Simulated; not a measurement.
# CuO (Tenorite) (Cc): notebook

One crystal, CuO (Tenorite), is run at these levels: LDA, r2SCAN; tasks: elastic constants, band structure.

Everything below comes from runs of the program. Logs are shortened: lines on timing, memory, paths and dates and some standing lists are left out, and cuts for length are marked.

## 1. Starting point

The structure is monoclinic, space group Cc (No. 9). The conventional cell has a = 4.689 Å, b = 3.427 Å, c = 5.132 Å, α = 90.00°, β = 99.65°, γ = 90.00°. Cu (site symmetry 1) has 4 O at 1.91 to 2.02 Å as nearest neighbours. O (site symmetry 1) is surrounded by 4 Cu at 1.91 to 2.02 Å.

## 2. Elastic constants, LDA

Contents of input.yaml:

```yaml
crystal:
  lattice:
    - [2.34465, -1.7134, 0.0]
    - [2.34465, 1.7134, 0.0]
    - [-0.8605543552, 0.0, 5.0594363927]
  atoms:
    - { symbol: Cu, position: [0.4968, 0.0032, 0.5] }
    - { symbol: Cu, position: [0.0032, 0.4968, 0.0] }
    - { symbol: O, position: [0.4056, 0.5714, 0.7537] }
    - { symbol: O, position: [0.5714, 0.4056, 0.2537] }
hamiltonian:
  xc: lda
  pseudopotentials: { kind: paw }
kpoints:
  mp_grid: { grid: [8, 8, 5] }
scf:
  occupations: { method: fermi_dirac, width: 0.05 }
output:
  forces: true
  stress: true
elastic:
  mode: relaxed_ion
  stencil: two_point
```

Potentials or basis: built-in PAW.

On the command line:

```sh
$ dft run input.yaml --threads 2 --pin off --max-ram 5632MiB --backend cpu --events-out ev --progress --plain --runs-dir out
```

Log:

```text
Warning: RAYON_NUM_THREADS=2 ignored (pool sized by the plan → 2); use --threads N
Engine: dft, aarch64-unknown-linux-gnu
Pseudopotentials: kind: paw
Pseudopotential: Cu, paw, valence charge 19, recommended cutoff 420 eV (normal), Cu.paw
Pseudopotential: O, paw, valence charge 6, recommended cutoff 420 eV (normal), O.paw
Functional definition: SPW92
  exchange = slater_x
  correlation = pw_c
Crystal: 4 atoms, lattice volume = 40.651 Å³
Basis set: ecut = 420 eV, 789 PW (Γ)
Bands: 30, of which v1, the nominal top of the filled ones, is band 25 counted from 1 (24 counted from 0)
Symmetry: 2 space group operations
Space group: Cc (ITA 9), of the structure as read, at distance tolerance 3.4e-5 Å
k-points: 93 of 320 (time reversal used)
Non-local potential: Cu, projectors of the file, l = 0: 3, l = 1: 2, l = 2: 3, l = 3: 1
Non-local potential: O, projectors of the file, l = 0: 2, l = 1: 2, l = 2: 1
PAW form: soft (Blöchl's): semilocal exchange-correlation on the pseudo side does not see the compensation charge
PAW frozen core: Cu, regenerated for the run's functional, and the local potential with it (the file was generated under x = pbe(κ = 0.804, μ = 0.2195149727645171), c = pbe(β = 0.06672455060314922))
PAW frozen core: O, regenerated for the run's functional, and the local potential with it (the file was generated under x = pbe(κ = 0.804, μ = 0.2195149727645171), c = pbe(β = 0.06672455060314922))
PAW one-centre angular grid: Cu, 590 points (default); XC on 64 Gauss nodes
PAW one-centre angular grid: O, 110 points (default); XC on 64 Gauss nodes
Initial density: superposition of atomic densities (neutral atoms: chi_scale 0, normalization atom), corrected by the library's trained network
Initial wavefunctions: pseudopotential atomic-orbital guess
Functional: x = slater, c = lda
SCF iter   1: F=—  HF=-14219.136966 eV  |F-HF|=—  |Δ(HF+E_count)|=         —  Δρ=2.32e-2  dr2=1.41e-1  ethr=1.77e-3  ⟨swp⟩=5.8  Hψ=9802  notcnv=0
preconditioner: auto → Kerker (q_TF=auto, 2.824 Å⁻¹)  [metal: Δε(μ)=0.050 eV  Ē_g=11.036 eV  σ=0.050 eV  W_gap=0.24  n_scr=20 (ndim 8)  ℏωp=34.0 eV  f_vac=0.000  D(μ)=1.93/eV (n_scr^D=20)]
SCF iter   2: F=—  HF=-14219.098539 eV  |F-HF|=—  |Δ(HF+E_count)|=   3.84e-2  Δρ=8.84e-3  dr2=3.02e-2  ethr=2.82e-4  ⟨swp⟩=2.1  Hψ=5065  notcnv=0
SCF iter   3: F=—  HF=-14219.091852 eV  |F-HF|=—  |Δ(HF+E_count)|=   6.69e-3  Δρ=3.66e-3  dr2=4.52e-3  ethr=6.04e-5  ⟨swp⟩=2.7  Hψ=4441  notcnv=0
SCF iter   4: F=—  HF=-14219.090580 eV  |F-HF|=—  |Δ(HF+E_count)|=   1.27e-3  Δρ=1.05e-3  dr2=3.11e-4  ethr=9.04e-6  ⟨swp⟩=2.6  Hψ=4227  notcnv=0
SCF iter   5: F=—  HF=-14219.090512 eV  |F-HF|=—  |Δ(HF+E_count)|=   6.72e-5  Δρ=2.36e-4  dr2=2.42e-5  ethr=6.23e-7  ⟨swp⟩=2.1  Hψ=4377  notcnv=0
SCF iter   6: F=—  HF=-14219.090510 eV  |F-HF|=—  |Δ(HF+E_count)|=   2.91e-6  Δρ=4.94e-5  dr2=8.00e-7  ethr=4.83e-8  ⟨swp⟩=2.6  Hψ=4302  notcnv=0
SCF iter   7: F=—  HF=-14219.090508 eV  |F-HF|=—  |Δ(HF+E_count)|=   2.04e-6  Δρ=2.68e-5  dr2=2.93e-7  ethr=1.60e-9  ⟨swp⟩=2.0  Hψ=4925  notcnv=0
SCF iter   8: F=—  HF=-14219.090507 eV  |F-HF|=—  |Δ(HF+E_count)|=   7.08e-8  Δρ=6.72e-6  dr2=1.67e-8  ethr=5.86e-10  ⟨swp⟩=2.0  Hψ=4187  notcnv=0
SCF iter   9: F=—  HF=-14219.090507 eV  |F-HF|=—  |Δ(HF+E_count)|=   1.66e-9  Δρ=2.25e-6  dr2=1.55e-9  ethr=3.35e-11  ⟨swp⟩=2.7  Hψ=5043  notcnv=0
SCF iter  10: F=—  HF=-14219.090507 eV  |F-HF|=—  |Δ(HF+E_count)|=  1.64e-11  Δρ=6.21e-7  dr2=1.07e-10  ethr=3.10e-12  ⟨swp⟩=2.4  Hψ=4311  notcnv=0
SCF iter  11: F=—  HF=-14219.090507 eV  |F-HF|=—  |Δ(HF+E_count)|=  1.46e-11  Δρ=1.51e-7  dr2=7.87e-12  ethr=2.14e-13 (applied; sched 1.00e-12)  ⟨swp⟩=2.1  Hψ=4388  notcnv=0
SCF iter  12: F=—  HF=-14219.090507 eV  |F-HF|=—  |Δ(HF+E_count)|=    0.00e0  Δρ=5.91e-8  dr2=1.02e-12  ethr=1.57e-14 (applied; sched 1.00e-12)  ⟨swp⟩=2.0  Hψ=5111  notcnv=0
SCF iter  13: F=—  HF=-14219.090507 eV  |F-HF|=—  |Δ(HF+E_count)|=    0.00e0  Δρ=1.58e-8  dr2=8.94e-14  ethr=1.00e-12  ⟨swp⟩=3.0  Hψ=10852  notcnv=0
SCF iter  14: F=-14219.090507 eV  HF=-14219.090507 eV  |F-HF|=1.82e-12  |Δ(HF+E_count)|=  3.64e-12  Δρ=4.64e-9  dr2=8.14e-15  ethr=1.00e-12  ⟨swp⟩=3.8  Hψ=8208  notcnv=0
SCF 1 converged in 14 iterations: F = -14219.090507 eV  dr2 = 8.14e-15
relax step   1: F+E_penalty+E_count = -14219.09050743 eV  Δ(F+E_penalty+E_count) = +0.000e0 eV  max|allowed force component| = 5.593e-1 eV/Å  Δτ_max = 0.0000 Å  (14 SCF iters, accepted)
Initial density: handed on by an earlier stage of this run
Initial wavefunctions: pseudopotential atomic-orbital guess (no wavefunctions were taken with the density)
SCF iter   1: F=—  HF=-14220.302385 eV  |F-HF|=—  |Δ(HF+E_count)|=         —  Δρ=1.04e-1  dr2=2.23e0  ethr=3.10e-3  ⟨swp⟩=5.2  Hψ=9609  notcnv=0
preconditioner: auto → Kerker (q_TF=auto, 2.824 Å⁻¹)  [metal: Δε(μ)=0.021 eV  Ē_g=11.133 eV  σ=0.050 eV  W_gap=0.10  n_scr=20 (ndim 8)  ℏωp=34.0 eV  f_vac=0.000  D(μ)=2.32/eV (n_scr^D=26)]
[... 974 lines left out ...]
  atom   1  Cu     0.00000010    -0.00000197    -0.00000247
  atom   2  Cu     0.00000010     0.00000197    -0.00000247
  atom   3  O      0.00000090    -0.00004882     0.00000276
  atom   4  O      0.00000090     0.00004882     0.00000276
  max |Σ_I F_I| component: 1.98e-6 eV/Å
--- Stress (GPa, compression-positive) ---
      -10.063143       0.000000       3.225463
        0.000000      -2.632644       0.000000
        3.225463       0.000000      -8.904698
  P = ⅓ Tr σ = -7.2002 GPa (-72.002 kbar)
--- Band table (eV; the first three rows and the last of 93) ---
  k-point 0: bands = ["-100.0325", "-100.0318", "-58.0410", "-58.0372", "-57.9334", "-57.9273", "-57.5728", "-57.5720", "-8.0236", "-6.5685", "3.3737", "6.0241", "6.4711", "8.3009", "8.4858", "8.5184", "8.5677", "8.7411", "9.1604", "9.1797", "9.3136", "9.4572", "9.5558", "10.0781", "11.9903", "12.7418", "13.5698", "17.8132", "19.7201", "25.3822"]
  k-point 1: bands = ["-100.0324", "-100.0319", "-58.0406", "-58.0376", "-57.9328", "-57.9279", "-57.5727", "-57.5720", "-7.9082", "-6.7392", "3.7770", "6.0966", "6.4794", "7.8014", "8.0545", "8.1213", "8.6102", "8.8017", "9.2464", "9.2775", "9.4321", "9.6388", "9.8209", "9.9625", "11.9561", "12.5699", "14.0680", "17.2130", "20.6265", "25.4058"]
  k-point 2: bands = ["-100.0322", "-100.0320", "-58.0396", "-58.0385", "-57.9313", "-57.9294", "-57.5725", "-57.5723", "-7.5877", "-7.1460", "4.8565", "6.2807", "6.2921", "6.4814", "7.7526", "7.7994", "8.7285", "8.8318", "9.3109", "9.3947", "9.4257", "9.6641", "10.0949", "10.2210", "11.8983", "12.1704", "15.1208", "16.2158", "22.4225", "24.4856"]
  k-point 92: bands = ["-100.0308", "-100.0307", "-58.0481", "-58.0469", "-57.9351", "-57.9334", "-57.5816", "-57.5807", "-6.5488", "-6.4263", "4.8088", "5.3976", "6.0354", "6.1503", "6.2770", "6.8104", "8.8606", "9.1552", "9.4577", "9.4776", "9.9914", "9.9974", "10.3927", "10.4865", "11.0199", "11.7060", "16.0835", "17.3648", "20.2461", "20.9484"]
--- Elastic constants: 6 strain directions × 2 members + reference (group order 2) ---
  dense FFT box of the reference and of every strained cell: 20×20×36
  strains applied: 11, 22, 33, 23, 13, 12; error gains: componentwise 1.00 (the most a stress slope's error grows in a printed constant), spectral 1.00 (1 for all six strains in a standard setting)
  reference relaxed by the batch: 6 steps; max|allowed force component| 5.59e-1 eV/Å at the deck's positions, 4.88e-5 at the last accepted step, 4.88e-5 by the solve of record
  largest displacement 1.0e-1 Å; the constants are those of the deck's cell at these positions:
  atoms:
    - { symbol: Cu, position: [0.49424991684932396, -0.005749945854498784, 0.5018500179168878] }
    - { symbol: Cu, position: [-0.0057499458544987, 0.494249916849324, 0.0018500179168878734] }
    - { symbol: O, position: [0.44061829586153534, 0.5478817331436395, 0.751849982083112] }
    - { symbol: O, position: [0.5478817331436396, 0.4406182958615355, 0.25184998208311216] }
  C = ∂σ_k/∂η_j (tension-positive GPa; Voigt order 11 22 33 23 13 12):
       221.546    115.539    125.031      0.000    -14.647      0.000
       123.065    101.930     93.002      0.000    -14.874      0.000
       126.172     86.926    278.926      0.000    -44.783      0.000
         0.000      0.000      0.000     19.336      0.000     -1.100
       -11.403    -11.532    -41.638      0.000     36.255      0.000
         0.000      0.000      0.000     -1.241      0.000     45.645
  reference stress σ⁰ (GPa):     10.063      2.633      8.905     -0.000     -3.225     -0.000
  C* (energy form; C + prestress term) asymmetry max|C*_kj − C*_jk| = 1.965e-1 GPa — a small one proves nothing (zero by symmetry where the batch's group is 432, −43m or m−3m); a large one is finite-difference/SCF noise where every solve meets its electron count
  moduli (Voigt/Reuss/Hill, GPa): K = 141.35/89.40/115.38   G = 38.08/25.63/31.85   E = 87.51   ν = 0.374
  mechanically stable: yes (min eigenvalue of sym C = 19.28 GPa)
  strain η (Voigt 11):  stress-route row diagonal C_11 = 221.55 GPa, energy-path curvature d²(F+E_count+ΔE)/dδ²/Ω₀ = 221.27 GPa
         δ    σ_11 (GPa)             F (eV)   n_scf  n_hpsi   n_pw
    -2.000e-3       9.6179      -14219.1857371       6   31884    806   relax 4 steps, max|allowed force component| 7.12e-6 eV/Å
     2.000e-3      10.5041      -14219.1754580       6   31774    808   relax 3 steps, max|allowed force component| 3.16e-5 eV/Å
  strain η (Voigt 22):  stress-route row diagonal C_22 = 101.93 GPa, energy-path curvature d²(F+E_count+ΔE)/dδ²/Ω₀ = 101.11 GPa
         δ    σ_22 (GPa)             F (eV)   n_scf  n_hpsi   n_pw
    -2.000e-3       2.4273      -14219.1820052       6   31951    806   relax 5 steps, max|allowed force component| 4.36e-5 eV/Å
     2.000e-3       2.8351      -14219.1792933       6   31993    806   relax 2 steps, max|allowed force component| 3.36e-5 eV/Å
  strain η (Voigt 33):  stress-route row diagonal C_33 = 278.93 GPa, energy-path curvature d²(F+E_count+ΔE)/dδ²/Ω₀ = 278.74 GPa
         δ    σ_33 (GPa)             F (eV)   n_scf  n_hpsi   n_pw
    -2.000e-3       8.3444      -14219.1850919       6   31934    806   relax 4 steps, max|allowed force component| 1.96e-5 eV/Å
     2.000e-3       9.4601      -14219.1760159       6   31866    810   relax 4 steps, max|allowed force component| 1.53e-6 eV/Å
  strain η (Voigt 23):  stress-route row diagonal C_44 = 19.34 GPa, energy-path curvature d²(F+E_count+ΔE)/dδ²/Ω₀ = 16.48 GPa
         δ    σ_23 (GPa)             F (eV)   n_scf  n_hpsi   n_pw
    -2.000e-3      -0.0387      -14219.1806576       6   55645    806   relax 5 steps, max|allowed force component| 3.19e-6 eV/Å
     2.000e-3       0.0387      -14219.1806576       6   55778    806   relax 4 steps, max|allowed force component| 4.93e-6 eV/Å
  strain η (Voigt 13):  stress-route row diagonal C_55 = 36.26 GPa, energy-path curvature d²(F+E_count+ΔE)/dδ²/Ω₀ = 31.34 GPa
         δ    σ_13 (GPa)             F (eV)   n_scf  n_hpsi   n_pw
    -2.000e-3      -3.2982      -14219.1790662       6   31884    806   relax 4 steps, max|allowed force component| 1.42e-5 eV/Å
     2.000e-3      -3.1532      -14219.1822983       6   31822    806   relax 4 steps, max|allowed force component| 1.06e-6 eV/Å
  strain η (Voigt 12):  stress-route row diagonal C_66 = 45.65 GPa, energy-path curvature d²(F+E_count+ΔE)/dδ²/Ω₀ = 41.90 GPa
         δ    σ_12 (GPa)             F (eV)   n_scf  n_hpsi   n_pw
    -2.000e-3      -0.0913      -14219.1806652       6   55656    806   relax 4 steps, max|allowed force component| 1.95e-5 eV/Å
     2.000e-3       0.0913      -14219.1806652       6   55700    806   relax 3 steps, max|allowed force component| 2.95e-5 eV/Å
```

Run time: 7.3 min. Hardware: 2 threads of Arm Neoverse V1, shared host; peak memory 0.45 GiB.

Results:

```yaml
Free_energy: -14219.1807 eV
Pressure: -7.2 GPa
Band_gap_on_the_k_mesh: none (metal or under the smearing width)
Voigt_bulk_modulus: 141 GPa
```

Stress tensor (GPa, compression positive):
```
-10.06   0.00   3.23
  0.00  -2.63   0.00
  3.23   0.00  -8.90
```

Elastic tensor in Voigt notation (GPa, in the Cartesian axes of the cell as first typed):
```
222 116 125   0 -15   0
123 102  93   0 -15   0
126  87 279   0 -45   0
  0   0   0  19   0  -1
-11 -12 -42   0  36   0
  0   0   0  -1   0  46
```

Caveat: the cell is more than 3 GPa from zero pressure, which shifts response properties; elastic constants of metals need much finer meshes, so these are rough; the pressure holds a Pulay correction of +0.9 GPa for the finite cutoff; the run has no spin polarisation; semilocal functionals often make such compounds metallic where correlation or magnetic order opens a gap, which also shifts bond lengths; the PAW data sets come from PBE, with cores solved anew for the run's functional, which leaves a small shift of forces and pressure. With open d or f shells a metallic result of LDA can be an artefact of self-interaction; +U or a hybrid may open a gap.

(Part 1 of 2 ends here.)
